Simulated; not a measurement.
Computed with DFT PBE, scalar-relativistic, plane waves, PAW. All cells share a 420 eV cutoff and Γ-centred k meshes spaced at most about 0.3 Å⁻¹ (about 0.25 or finer for metals, 2π included). Collinear spin in cells that started with moments and kept them past the coarse steps, no spin elsewhere.

All energies are static (0 K, no zero-point motion).

Compare these two cells of TiBr3, each relaxed at this level.

A. (site moments Ti 0.9 μB)

```yaml
crystal:
  lattice:
    - [5.06929, 0.00000, 0.00000]
    - [-2.53464, 4.39013, 0.00000]
    - [0.00000, 0.00000, 5.02379]
  atoms:
    - { symbol: Ti, position: [0.00000, 0.00000, 0.00000] }
    - { symbol: Br, position: [0.33333, 0.66667, 0.00000] }
    - { symbol: Br, position: [0.66667, 0.33333, 0.00000] }
    - { symbol: Br, position: [0.00000, 0.00000, 0.50000] }
```

B. (site moments Ti 0.8 μB)

```yaml
crystal:
  lattice:
    - [2.56689, -7.28180, 0.00000]
    - [2.56689, 7.28180, 0.00000]
    - [0.00000, 0.00000, 3.66860]
  atoms:
    - { symbol: Ti, position: [0.00000, 0.00000, 0.50000] }
    - { symbol: Br, position: [0.12588, 0.87412, 0.00000] }
    - { symbol: Br, position: [0.87412, 0.12588, 0.00000] }
    - { symbol: Br, position: [0.50000, 0.50000, 0.50000] }
```

**Question.** Which is lower in energy, and by how much?

**Answer.** B is lower, by 0.38 eV/atom. A has the anti-Li3N type, space group P6/mmm (No. 191), 28.0 Å³/atom and no gap on its mesh; B has space group Cmmm (No. 65), 34.3 Å³/atom and no gap. Counting Br atoms around Ti (those within 1.25 times the shortest such distance or 1.15 times the sum of covalent radii, 1.27 where that leaves under three; a plus sign parts nearer from farther groups), A has Ti 2+6 and B has Ti 6. In A, Ti is surrounded by 2 Br at 2.51 Å and 6 Br at 2.93 Å; Br on a site of symmetry -6m2 is surrounded by 3 Ti at 2.93 Å and 3 Br at 2.93 Å; around Br on a site of symmetry 6/mmm lie 2 Ti at 2.51 Å. In B, Ti has 6 Br at 2.57–2.59 Å; Br on a site of symmetry m2m has 2 Ti at 2.59 Å; around Br on a site of symmetry mmm lie 2 Ti at 2.57 Å. Both come from invented guesses. A third cell relaxed alike, in R-3 (a cell as deposited in COD), lies 65 meV/atom below the lower of the two.

No dispersion correction is applied, so the spacing and binding between layers, chains or molecules are poorly described (Cmmm), and this can change margins and order among such cells. In such compounds of Ti a zero gap at this level may well be an artefact, since no Hubbard U is applied. The magnetic state reached may not be the lowest. Cells relaxed within their symmetry can be saddle points. Some candidate types were left out of the draw beforehand, so a known form may be missing.

Timing: 3 of the runs behind this (PBE cell relaxation; inputs of 4 to 8 atoms) needed 2.8 to 8.3 min of wall time each, on one thread of Arm Neoverse V2. Launch command: `dft run input.yaml --threads 1 --pin off --max-ram 2560MiB --backend cpu --events-out ev --progress --plain --runs-dir out`. The hosts were shared, so the times are rough. The program was a development build.
